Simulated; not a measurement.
LaGe

The computed numbers are results of r²SCAN, scalar-relativistic (no spin polarisation) in a plane-wave PAW code at 500 eV, Γ-centred 8×8×4 mesh, 0.05 eV Gaussian smearing; PAW files: the program's generated set soft_2.

```cif
data_structure
_symmetry_space_group_name_H-M 'Cmcm'
_symmetry_Int_Tables_number 63
_cell_length_a 4.5812
_cell_length_b 13.9584
_cell_length_c 6.7467
_cell_angle_alpha 90.000
_cell_angle_beta 90.000
_cell_angle_gamma 90.000
_cell_volume 431.43
loop_
_atom_site_label
_atom_site_type_symbol
_atom_site_symmetry_multiplicity
_atom_site_Wyckoff_symbol
_atom_site_fract_x
_atom_site_fract_y
_atom_site_fract_z
_atom_site_occupancy
La1 La 4 c 0.50000 0.54607 0.75000 1
La2 La 4 c 0.50000 0.72639 0.25000 1
Ge1 Ge 8 f 0.50000 0.90019 0.55694 1
```

The chain of runs began from a cell as deposited in COD, expanded in volume.

Problem. Which orbitals carry the states at the Fermi level, and how many states are there?

Solution. Within 0.1 eV of it: La 5d 70 %, Ge 4p 18 % (shares among the projected shells). The density of states at the Fermi level is about 5.1 states/eV per cell, averaged over 0.3 eV.

Density of states (tetrahedra, averaged over 0.3 eV; states/eV per cell of 8 atoms; energy in eV from the Fermi level; projections on Löwdin-orthogonalised atomic orbitals, summed over sites):

```
    E  total  La 4f  La 5d  Ge 4p  La 6s  Ge 4s
-4.30    0.0    0.0    0.0    0.0    0.0    0.0
-4.00    0.4    0.0    0.1    0.3    0.1    0.0
-3.70    1.7    0.0    0.3    1.0    0.2    0.0
-3.40    3.4    0.0    0.6    2.0    0.4    0.1
-3.10    4.8    0.1    1.1    2.9    0.4    0.1
-2.80    5.4    0.1    1.3    3.4    0.4    0.1
-2.50    7.5    0.1    2.3    4.3    0.4    0.1
-2.20    6.7    0.2    2.1    3.9    0.2    0.1
-1.90    8.9    0.2    2.7    5.3    0.2    0.2
-1.60    6.6    0.2    2.4    3.6    0.1    0.1
-1.30    5.5    0.2    2.3    2.6    0.1    0.1
-1.00    3.3    0.1    1.7    1.2    0.1    0.0
-0.70    2.9    0.1    1.8    0.8    0.1    0.0
-0.40    4.5    0.2    2.9    1.1    0.2    0.0
-0.10    5.9    0.3    4.0    1.1    0.2    0.1
 0.20    3.9    0.3    2.7    0.6    0.1    0.0
 0.50    5.1    0.6    3.4    0.8    0.2    0.0
 0.80    5.7    0.9    3.5    0.8    0.1    0.1
 1.10    8.5    2.5    3.7    1.5    0.2    0.4
 1.40    7.6    3.0    3.4    0.7    0.1    0.2
 1.70   13.6    7.9    3.9    1.0    0.2    0.2
 2.00   27.9   22.8    3.4    0.7    0.3    0.2
 2.30   55.1   51.5    2.5    0.5    0.1    0.1
 2.60   73.4   69.6    2.8    0.5    0.1    0.2
```

For elements this heavy, spin–orbit coupling would shift levels and gaps; it isn't included here.

Time and hardware: the r2SCAN single point behind this (8 atoms in its input) took 2.6 min (wall time) on 4 threads of Arm Neoverse V1, with a peak memory of 2.9 GiB. Launch command: `dft run input.yaml --threads 4 --pin off --max-ram 8192MiB --backend cpu --events-out ev --progress --plain --runs-dir out`. The host was shared with other jobs. The program was a development build.
